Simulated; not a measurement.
The calculation used DFT PBE, scalar-relativistic, plane waves, PAW. All cells share a 420 eV cutoff and Γ-centred k meshes spaced at most about 0.3 Å⁻¹ (about 0.25 or finer for metals, 2π included). No spin polarisation.

Temperature and zero-point effects are left out.

Two relaxed structures of TeRh:

A.

```yaml
crystal:
  lattice:
    - [0.00000, 2.73756, 2.73756]
    - [2.73756, 0.00000, 2.73756]
    - [2.73756, 2.73756, 0.00000]
  atoms:
    - { symbol: Te, position: [0.00000, 0.00000, 0.00000] }
    - { symbol: Rh, position: [0.50000, 0.50000, 0.50000] }
```

B.

```yaml
crystal:
  lattice:
    - [4.06210, 0.00000, 0.00000]
    - [-2.03105, 3.51788, 0.00000]
    - [0.00000, 0.00000, 5.69614]
  atoms:
    - { symbol: Te, position: [0.33333, 0.66667, 0.25000] }
    - { symbol: Te, position: [0.66667, 0.33333, 0.75000] }
    - { symbol: Rh, position: [0.00000, 0.00000, 0.00000] }
    - { symbol: Rh, position: [0.00000, 0.00000, 0.50000] }
```

Question: Which would you expect to be lower, and how large is the difference?

Answer: B is lower, by 241 meV/atom. A has the rock salt type, space group Fm-3m (No. 225), 20.5 Å³/atom and no gap on its mesh; B has the nickel arsenide type, space group P6_3/mmc (No. 194), 20.3 Å³/atom and no gap. Counting Te atoms around Rh (those within 1.25 times the shortest such distance or 1.15 times the sum of covalent radii), A and B both have Rh 6. Origin: A, invented; B, reached from a cell as deposited in COD.

These runs have no spin–orbit coupling, which can matter for Te. Cells relaxed within their symmetry can be saddle points.
